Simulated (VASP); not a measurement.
A calculation with VASP 6.6.1 of ZrBr (native input, structure from a POSCAR):

The input INCAR:

```
PREC = Accurate
ENCUT = 520
EDIFF = 1E-6
ISMEAR = 0
SIGMA = 0.05
LREAL = F
LASPH = T
NELM = 80
ALGO = Normal
ISIF = 2
LWAVE = F
LCHARG = T
GGA = PS
LELF = T
LVHAR = T
```

Contents of KPOINTS:

```
regular mesh
0
Gamma
  9 9 3
```

File POSCAR:

```
ZrBr
1.0
    3.4543871541      0.0000000000      0.0000000000
   -1.7271935771      2.9915870300      0.0000000000
    0.0000000000      0.0000000000      9.9888638300
Zr Br
2 2
Direct
    0.3333333333      0.6666666667      0.3765173000
    0.6666666667      0.3333333333      0.6234827000
    0.3333333333      0.6666666667      0.8174185100
    0.6666666667      0.3333333333      0.1825814900
```

Potentials or basis: VASP PAW PBE potentials, release 64 (Zr_sv, Br).

Run with:

```bash
$ cat potpaw_PBE.64/Zr_sv/POTCAR potpaw_PBE.64/Br/POTCAR > POTCAR
$ mpirun -np 1 vasp_std > vasp.out
```

The cell comes from a database or a generator and needn't be the stable form of this composition.

Write the same calculation in another form: ASE script, structure from a POSCAR.

As run:

File run.py:

```python
from ase.calculators.vasp import Vasp
from ase.dft.bandgap import bandgap
from ase.io import read

atoms = read('POSCAR')
calc = Vasp(
    directory='calc',
    xc='pbesol',
    pp='PBE',
    setups='materialsproject',
    prec='Accurate',
    encut=520,
    ediff=1e-06,
    ismear=0,
    sigma=0.05,
    lreal=False,
    lasph=True,
    nelm=80,
    algo='Normal',
    isif=2,
    lwave=False,
    lcharg=True,
    lelf=True,
    lvhar=True,
    kpts=[9, 9, 3],
    gamma=True,
    nbands=27,
)
atoms.calc = calc

print('energy (eV):', atoms.get_potential_energy())
print('free energy (eV):', atoms.get_potential_energy(force_consistent=True))
print('forces (eV/A):')
print(atoms.get_forces())
print('stress (eV/A^3, Voigt):', atoms.get_stress())
print('Fermi level (eV):', calc.get_fermi_level())
gap, top, bottom = bandgap(calc)
print('band gap (eV):', gap, 'from (spin, k, band)', top, 'to', bottom)
```

Contents of POSCAR:

```
ZrBr
1.0
    3.4543871541      0.0000000000      0.0000000000
   -1.7271935771      2.9915870300      0.0000000000
    0.0000000000      0.0000000000      9.9888638300
Zr Br
2 2
Direct
    0.3333333333      0.6666666667      0.3765173000
    0.6666666667      0.3333333333      0.6234827000
    0.3333333333      0.6666666667      0.8174185100
    0.6666666667      0.3333333333      0.1825814900
```

Potentials or basis: VASP PAW PBE potentials, release 64 (Zr_sv, Br).

The run is started by

```console
$ python run.py
```

Both were run:

|  | native input, structure from a POSCAR | ASE script, structure from a POSCAR |
| --- | --- | --- |
| Pressure | -2.8 GPa | -2.8 GPa |
| Largest force | 0.271 eV/Å | 0.270 eV/Å |
| Band gap on the k mesh | none (metal or under the smearing width) | none (metal or under the smearing width) |

Keys that steer only the numerical path or the files written may differ.

Caveat: the PAW data sets were made with another functional, which shifts forces and pressure a little; this functional lacks dispersion, which binds the layers, so the pressure and a relaxed spacing across them are unreliable.

Time and hardware: of two timed runs behind this (PBEsol single point; inputs of 4 atoms), the shorter took 62 s of wall time and the longer 70 s, on one MPI rank of Intel Xeon Platinum 8488C (Sapphire Rapids). The hosts were shared, so the times are rough.
